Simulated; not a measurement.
Method: DFT PBE, scalar-relativistic, plane waves, PAW. Settings: cutoff 420 eV, Γ-centred meshes spaced at most about 0.3 Å⁻¹, and about 0.25 Å⁻¹ or finer for metals (2π included), Gaussian smearing. Collinear spin in cells that started with moments and kept them past the coarse steps, no spin elsewhere.

All energies are static (0 K, no zero-point motion).

Two forms of Sc3In were relaxed alike.

A. (no spin)

```
Sc In
1.0
     3.30597    0.00000    0.00000
    -1.65298    2.86305    0.00000
     0.00000    0.00000   11.11538
Sc In
3 1
Direct
  0.00000 0.00000 0.72662
  0.00000 0.00000 0.27338
  0.66667 0.33333 0.50000
  0.00000 0.00000 0.00000
```

B. (site moments Sc 0.3 (×6) μB)

```
Sc In
1.0
     6.42172    0.00000    0.00000
    -3.21086    5.56138    0.00000
     0.00000    0.00000    5.21909
Sc In
6 2
Direct
  0.83153 0.16847 0.25000
  0.66306 0.83153 0.75000
  0.83153 0.66306 0.25000
  0.16847 0.83153 0.75000
  0.33694 0.16847 0.25000
  0.16847 0.33694 0.75000
  0.33333 0.66667 0.25000
  0.66667 0.33333 0.75000
```

Question: Which form is favoured at zero pressure, and by what margin per atom?

Answer: B is lower, by 0.38 eV/atom. A has space group P-6m2 (No. 187), 26.3 Å³/atom and no gap on its mesh; B has the Ni3Sn (D0_19) type, space group P6_3/mmc (No. 194), 23.3 Å³/atom and no gap. Counting all near atoms (those within 1.25 times the shortest distance at each site; a slash parts the counts of unlike sites), A has Sc 10/12, In 8 and B has Sc 12, In 12. Their magnetic states differ too, which can make part of the margin. The denser one is the lower, and pressure would at first widen the difference. In A, around Sc on a site of symmetry 3m lie 1 In at 3.04 Å and 9 Sc at 3.16–3.31 Å; Sc on a site of symmetry -6m2 has 12 Sc at 3.16–3.31 Å; around In lie 2 Sc at 3.04 Å and 6 In at 3.31 Å. In B, Sc is surrounded by 8 Sc at 3.18–3.25 Å and 4 In at 3.19–3.21 Å; around In lie 12 Sc at 3.19–3.21 Å. Origin: A was invented; B is a cell as deposited in COD, relaxed.

Another magnetic order may lie lower. Cells relaxed within their symmetry can be saddle points.

Timing: of two of the runs behind this (PBE cell relaxation; inputs of 4 to 8 atoms), the shorter took 1.7 min of wall time and the longer 3.4 min, on one thread of Arm Neoverse V2. Launch command: `dft run input.yaml --threads 1 --pin off --max-ram 2560MiB --backend cpu --events-out ev --progress --plain --runs-dir out`. The hosts were shared with other jobs. The program was a development build.
